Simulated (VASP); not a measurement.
Write the native input for VASP 6.6.1 that does the following.

```
Task                   : electron localisation function
Functional             : PBE
Potentials or basis    : VASP PAW PBE potentials, release 64 (Cu, O)
Cutoff                 : 520 eV
k mesh                 : 10 × 10 × 5
Occupations            : gaussian, width 0.02 eV
Spin                   : no spin polarisation
Further INCAR settings : ALGO = Fast; EDIFF = 1e-06
```

The structure of CuO (Tenorite) lies in POSCAR:

```
CuO
1.0
    2.3446500000     -1.7134000000      0.0000000000
    2.3446500000      1.7134000000      0.0000000000
   -0.8605543552      0.0000000000      5.0594363927
Cu O
2 2
Direct
    0.4968000000      0.0032000000      0.5000000000
    0.0032000000      0.4968000000      0.0000000000
    0.4056000000      0.5714000000      0.7537000000
    0.5714000000      0.4056000000      0.2537000000
```

One way to write it, as run:

INCAR

```
ALGO = Fast ; EDIFF = 1E-6
ENCUT = 520 ; GGA = PE
ISIF = 2 ; ISMEAR = 0
LASPH = True ; LCHARG = True
LELF = True ; LREAL = False
LWAVE = False ; NELM = 80
PREC = Accurate ; SIGMA = 0.02
```

KPOINTS

```
k-points
0
Gamma
  10 10 5
```

Potentials or basis: VASP PAW PBE potentials, release 64 (Cu, O).

Launch:

```bash
$ cat potpaw_PBE.64/Cu/POTCAR potpaw_PBE.64/O/POTCAR > POTCAR
$ mpirun -np 1 vasp_std > vasp.out
```

Results of the run:

| Quantity | Value |
| --- | --- |
| Pressure | 6.4 GPa |
| Largest force | 0.788 eV/Å |
| Band gap on the k mesh | none (metal or under the smearing width) |

Caveat: the run has no spin polarisation; semilocal functionals often make such compounds metallic where correlation or magnetic order opens a gap, which also shifts bond lengths.

It took 46 s on 1 thread of Intel(R) Xeon(R) 6975P-C (Granite Rapids) (shared host), peak memory 0.23 GiB.
